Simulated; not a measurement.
Li₃Sb, DFT, LDA, PAW with the program's default frozen-core files, scalar-relativistic, run on 1 thread of Arm Neoverse V2 on a shared host.

The cell comes from COD entry 1011380, which wasn't checked; take it as a given geometry. It is an old determination, and later ones may differ. The listed cell was then made from it by scaling, straining or moving an atom.

Command: `dft run input.yaml --threads 1 --pin off --max-ram 4096MiB --backend cpu --events-out ev --progress --plain --runs-dir out`

```yaml
crystal:
  lattice:
    - [0.0, 3.34509, 3.2795]
    - [3.34509, 0.0, 3.2795]
    - [3.34509, 3.34509, 0.0]
  atoms:
    - { symbol: Li, position: [0.5, 0.5, 0.5] }
    - { symbol: Li, position: [0.25, 0.25, 0.25] }
    - { symbol: Li, position: [0.75, 0.75, 0.75] }
    - { symbol: Sb, position: [0.0, 0.0, 0.0] }
kpoints:
  mp_grid: { grid: [11, 11, 11] }
scf:
  occupations: { method: fermi_dirac, width: 0.08 }
hamiltonian:
  xc: lda
  pseudopotentials: { kind: paw }
output:
  forces: true
  stress: true
  eigenvalues: true
  efg: { contact_densities: true }
```

(1) How large is the problem that the program sets up?

(2) Estimate the wall time and the peak memory.

(3) And the same cell and mesh by crystal-made all-electron datasets, asked for forces, stress, eigenvalues, efg, on the same hardware?

Answers

(1) 126 irreducible k-points, 1451 plane waves at Γ, 16 bands.

(2) 8.7 s of wall time for 6 SCF iterations, with a peak of 0.43 GiB. Times on shared machines scatter by tens of per cent.

(3) 8.9 s, peak memory 0.56 GiB.
